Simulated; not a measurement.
**Scaling over cards: PBE relaxation, a 3×3×3 supercell of YNi2P2 (I4/mmm), atoms displaced at random by about 0.04 Å along each cell vector**

All times were clocked for whole runs of the program, start-up included, one run at a time with no other job on the machine: a node with eight NVIDIA H100 80GB cards and 96 AMD EPYC 7R13 cores. Times and memory are rounded to two significant figures, and ratios are formed from the unrounded values. A row is a single run, so small differences between rows aren't established. Precision is the program's default, which can work at lower precision in parts of a run. Card memory is the largest of readings taken every 0.4 s, so short peaks can be missed, and it isn't given for runs under about 3 s. It shows what a run took, which needn't be the least that it can run in: the program holds more work at once where threads and free memory allow.

Commands are shown without the flags for output files and display.

- atoms: 135
- valence electrons: 1539
- cell volume: 1876 Å³
- cutoff (chosen by the program): 420 eV
- k mesh: 2×2×3
- k points solved: 8
- symmetry operations used (translations within a supercell counted): 1
- plane waves at Γ: 36703
- dense FFT grid: 120×120×120
- bands at the start: 924
- spin: none
- first density: atoms corrected by the program's trained network

Input used:

```yaml
crystal:
  lattice:
    - [-5.788149, 5.788149, 13.996776]
    - [5.788149, -5.788149, 13.996776]
    - [5.788149, 5.788149, -13.996776]
  atoms:
    - { symbol: "Y", position: [-0.001588, -0.000149, 0.003352] }
    - { symbol: Ni, position: [0.082312, 0.245046, 0.163538] }
    - { symbol: Ni, position: [0.253678, 0.085708, 0.166982] }
    # ... 131 more atoms, left out here ...
    - { symbol: P, position: [0.879742, 0.873120, 0.664559] }
kpoints:
  mp_grid: { grid: [2, 2, 3] }
hamiltonian:
  xc: pbe
scf:
  occupations: { method: methfessel_paxton, width: 0.2 }
relax:
  f_tol: 0.03
  max_steps: 60
  escape_saddle: false
```

Commands:

```bash
dft run input.yaml --backend cuda --devices 2
dft run input.yaml --backend cuda --devices 4
dft run input.yaml --backend cuda --devices 8
```

```csv
cards,wall time,speed-up,efficiency,SCF clock,outside it,speed-up on the SCF clock,CPU time,SCF iterations,fullest card (GiB),threads,steps logged,the cards share
2,17 s,1.0,100 %,14 s,3.1 s,1.0,2.2 min,29,32,2×48,4,k points
4,14 s,1.2,62 %,9.5 s,4.2 s,1.5,100 s,29,17,4×24,4,k points
```

The SCF clock is the program's own. It runs from the start of the first SCF loop to the final result and holds forces, stress, later SCFs and response steps. Outside it lie start-up, exit and the set-up ahead of the first loop, which depends on the cell and the method.

SCF iterations are those that the program logged, summed over all steps and exchange cycles of a run; an SCF made in search of a lower state can go uncounted. Steps are those that the program logged. In a relaxation the first is the start geometry and rejected trial steps count. The number of steps, and so the time, hangs on how far the start lies from the minimum, so it is no typical price of a relaxation.

Threads written as a×b are a pools of b host workers, as the log lists them; the log's own count of threads can differ.

Speed-up and efficiency count from the run on 2 cards. What limits the scaling wasn't traced. The host workers change with the cards, so the speed-up needn't be that of the cards alone.

The time outside the SCF clock grows with the cards, from 3.1 s on 2 cards to 4.2 s on 4 cards, while the SCF clock goes from 14 s to 9.5 s.

**Question.** What is the wall time on 8 cards?

**Answer.** It took 16 s, a speed-up of 1.1 and an efficiency of 27 %, with 97 s of CPU time. Of the wall time 8.2 s is on the SCF clock and 7.3 s outside. The cards share k points, with 8 pools of 8 host workers by the log's list (its own count of threads can differ). The time outside the SCF clock takes 47 % of this run and doesn't shrink with the cards; on the SCF clock alone the speed-up is 1.7. A larger job can scale differently.
